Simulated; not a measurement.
# KAgSe: reading a single point

```
CELL_PARAMETERS angstrom
4.58600 0.00000 0.00000
0.00000 4.58600 0.00000
0.00000 0.00000 7.70082
ATOMIC_POSITIONS crystal
Ag 0.00000 0.00000 0.00000
Ag 0.50000 0.50000 0.00000
Se 0.00000 0.50000 0.21580
Se 0.50000 0.00000 0.78420
K 0.00000 0.50000 0.65790
K 0.50000 0.00000 0.34210
```

Level: PBE, no spin polarisation; 420 eV; 7×7×5 Γ-centred mesh; fermi-dirac occupations (width 0.1 eV); the program, fixed geometry.

What is the band gap?

The gap is 0.47 eV, direct at the points sampled.

Which element gives electrons and which takes them?

Bader charges in e: K +0.76, Ag +0.18, Se -0.94. In the mean K gives up most and Se takes most.

What is the formation energy?

-0.67 eV an atom against the elements' usual phases (free molecules for gases, crystals otherwise, with no correction for O₂ or N₂), so it is bound against them; other compounds may still compete. Relaxing would lower it.

Is the cell too large or too small?

The pressure is -0.3 GPa (compression positive), so with the atoms held at these fractions the cell is close to zero pressure.

Origin: a database entry at a rescaled volume.

Timing: the run behind this (6 atoms in its input) took 77 s on one thread (processor not recorded). The program was a development build.
